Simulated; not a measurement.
MnSe (I4/mmm); stretched by 7 % along z at fixed volume; anisotropy by the force theorem.

```xyz
2
Lattice="0.0000 2.6295 2.9104 2.6295 0.0000 2.9104 2.6295 2.6295 0.0000" Properties=species:S:1:pos:R:3 pbc="T T T"
Mn    0.0000    0.0000    0.0000
Se    2.6295    2.6295    2.9104
```

Geometry: a structure as deposited in COD (the entry's cell lengths or inner coordinates differ somewhat from later room-temperature determinations), strained as stated; nothing is relaxed.

Functional, mesh and filling: PBE, 10×10×10 k mesh, Fermi–Dirac smearing of 0.05 eV. AE-PAW is all-electron PAW on datasets made for the crystal. Site moments are integrated in spheres about the atoms. Start moments (μB): Mn1 4.2.

The self-consistent cycle went as follows.

```
iteration  Harris–Foulkes energy less the last (meV)  density residual (eV)  M (μB)  ∫|m| (μB)
        1                                    387.510                4.2e-01  4.6053     4.6053
        2                                    145.579                2.1e-01  4.6692     4.6692
        3                                     73.378                2.1e-02  4.6592     4.6592
        4                                     44.090                1.2e-02  4.6631     4.6632
        5                                     24.195                1.7e-03  4.6564     4.6565
        6                                     10.560                7.0e-04  4.6576     4.6577
        7                                      5.262                1.0e-04  4.6597     4.6598
        8                                      2.967                5.4e-05  4.6631     4.6632
        9                                      1.567                9.1e-06  4.6645     4.6646
       10                                      0.804                9.3e-07  4.6649     4.6650
       11                                      0.402                6.6e-07  4.6653     4.6654
       12                                      0.002                1.3e-07  4.6663     4.6663
       13                                      0.000                8.2e-08  4.6663     4.6664
       14                                      0.000                1.3e-07  4.6664     4.6665
       15                                      0.000                1.0e-08  4.6663     4.6664
```

Site moments (μB): Mn1 4.18, Se2 0.11. Cell moment 4.67 μB.

The runs typed with the search for lower states off end where their start leads. The program couldn't verify every level among the many empty bands that the force theorem sums over. The magnetic state is the one that this cell and start allow. It needn't be the compound's measured order, which may need a larger cell or be absent.

Timing: the run behind this (2 atoms in its input) needed 1.7 min (wall time) on 2 threads of Arm Neoverse V2, with a peak memory of 1.2 GiB. Launch command: `dft run input.yaml --threads 2 --pin off --max-ram 4096MiB --backend cpu --events-out ev --progress --plain --runs-dir out`. The host was shared, and the program was a development build.
